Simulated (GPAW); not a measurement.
Runs of GPAW 26.7.0 on KBr. The structure is cubic, space group Fm-3m (No. 225). Conventional cell: a = 6.600 Å, b = 6.600 Å, c = 6.600 Å, α = 90.00°, β = 90.00°, γ = 90.00°. Br (site symmetry m-3m) is surrounded by 6 K at 3.30 Å. Around K (site symmetry m-3m) lie 6 Br at 3.30 Å. 

| level | potentials or basis | eigensolver | gap on the mesh (eV) | pressure (GPa) | relaxed volume (Å³/atom) |
| --- | --- | --- | --- | --- | --- |
| RPBE | the program's PAW data sets (release 1.2.1) made for this functional, pw | - | 4.41 | 0.0 | 41.31 |
| BLYP | PAW data sets generated in the run's folder for this functional, pw | davidson | (a) | 0.0 | 39.45 |
| PBEsol | PAW data sets generated in the run's folder for this functional, pw | - | 4.35 | 0.0 | 35.06 |
| revPBE | the program's PAW data sets (release 1.2.1) made for this functional, pw | - | 4.42 | 0.0 | (c) |
| LDA | the program's PAW data sets (release 1.2.1) made for this functional, pw | - | 4.32 | -0.1 | (b) |

Alike in all rows: task relaxation of cell and atoms; no spin polarisation; cell relaxed; k mesh 7 × 7 × 7; cutoff (eV) 600; smearing fermi-dirac 0.05 eV.

Task: Fill in the values left out.

Result: (a) 4.19; (b) 32.40; (c) 40.76.

Caveats: the real-space grid changes only in steps as the cell moves; an odd mesh through Γ misses points on the zone boundary, where band edges often lie (some runs).

A k mesh can miss the band edges, and the runs leave out spin-orbit coupling on Br.

Runs at the PBE level aren't shown here.

Wall time of the runs with 2 atoms in the input: PBEsol cell relaxation, 33 s; LDA cell relaxation, 40 s; BLYP cell relaxation, 42 s; revPBE cell relaxation, 46 s; RPBE cell relaxation, 47 s. They ran on one thread of Arm Neoverse V2. The times give a sense of scale, and aren't a controlled comparison. The hosts were shared with other jobs.
